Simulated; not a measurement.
ScCuO2: convergence with k mesh

Input of the first run (k mesh 3 × 3 × 3); the others differ in this setting and in those tied to it:

File input.yaml:

```yaml
crystal:
  lattice:
    - [1.60775, 0.9282348953, 5.6963333333]
    - [-1.60775, 0.9282348953, 5.6963333333]
    - [0.0, -1.8564697906, 5.6963333333]
  atoms:
    - { symbol: Cu, position: [0.00401, -0.00243, 0.000233] }
    - { symbol: Sc, position: [0.484508, 0.513806, 0.499034] }
    - { symbol: O, position: [0.886042, 0.891724, 0.891803] }
    - { symbol: O, position: [0.107715, 0.105919, 0.099455] }
hamiltonian:
  xc: pbesol
  pseudopotentials: { kind: paw }
kpoints:
  mp_grid: { grid: [3, 3, 3] }
scf:
  occupations: { method: fermi_dirac, width: 0.05 }
output:
  forces: true
  stress: true
  eigenvalues: true
```

Potentials or basis: built-in PAW.

The run is started by

```sh
$ dft run input.yaml --threads 2 --pin off --max-ram 5632MiB --backend cpu --events-out ev --progress --plain --runs-dir out
```

The cell isn't the ideal one: atoms moved at random, drawn with an rms of 0.05 Å.

Hardware: 2 threads of Intel(R) Xeon(R) Processor @ 2.50GHz (Skylake/Cascade Lake), on a shared host.

The values tried are 3 × 3 × 3, 4 × 4 × 4, 5 × 5 × 5, 6 × 6 × 6, 7 × 7 × 7, 9 × 9 × 9, 11 × 11 × 11, 13 × 13 × 13, 16 × 16 × 16, loosest first. From which on does the pressure stay within 0.1 GPa of the tightest run that finished?

From 4 × 4 × 4 on.

| k mesh | energy less the tightest run, at zero smearing (meV/atom) | pressure (GPa) | largest force (eV/Å) | gap on the mesh (eV) | SCF cycles | CPU time (s) | peak memory (GiB) |
| --- | --- | --- | --- | --- | --- | --- | --- |
| 3 × 3 × 3 | -0.02 | -2.44 | 1.411 | 2.471 | 8 | 4.3 | 0.36 |
| 4 × 4 × 4 | 2.49 | -2.11 | 1.401 | 2.201 | 8 | 8 | 0.4 |
| 5 × 5 × 5 | 0.08 | -2.21 | 1.404 | 2.362 | 8 | 13 | 0.43 |
| 6 × 6 × 6 | 0.04 | -2.20 | 1.404 | 2.209 | 8 | 22 | 0.47 |
| 7 × 7 × 7 | 0.00 | -2.21 | 1.404 | 2.308 | 8 | 31 | 0.54 |
| 9 × 9 × 9 | -0.01 | -2.21 | 1.404 | 2.276 | 8 | 69 | 0.73 |
| 11 × 11 × 11 | 0.00 | -2.21 | 1.404 | 2.256 | 8 | 130 | 1 |
| 13 × 13 × 13 | 0.00 | -2.21 | 1.404 | 2.244 | 8 | 220 | 1.5 |
| 16 × 16 × 16 | 0.00 | -2.21 | 1.404 | 2.209 | 8 | 400 | 2.4 |

Against the tightest run, the energy stays within 1 meV/atom from 5 × 5 × 5 on; the largest force stays within 0.005 eV/Å from 4 × 4 × 4 on. Not settled before the last step: the gap on the mesh (to 0.01 eV). Meshes of other sizes hit other points, so gaps and Fermi surfaces needn't settle smoothly. The tightest run that finished is the yardstick and may itself not be fully converged.

Caveat, for the tightest run too: the pressure holds a Pulay correction of +0.5 GPa for the finite cutoff; the PAW data sets come from PBE, with cores solved anew for the run's functional, which leaves a small shift of forces and pressure.
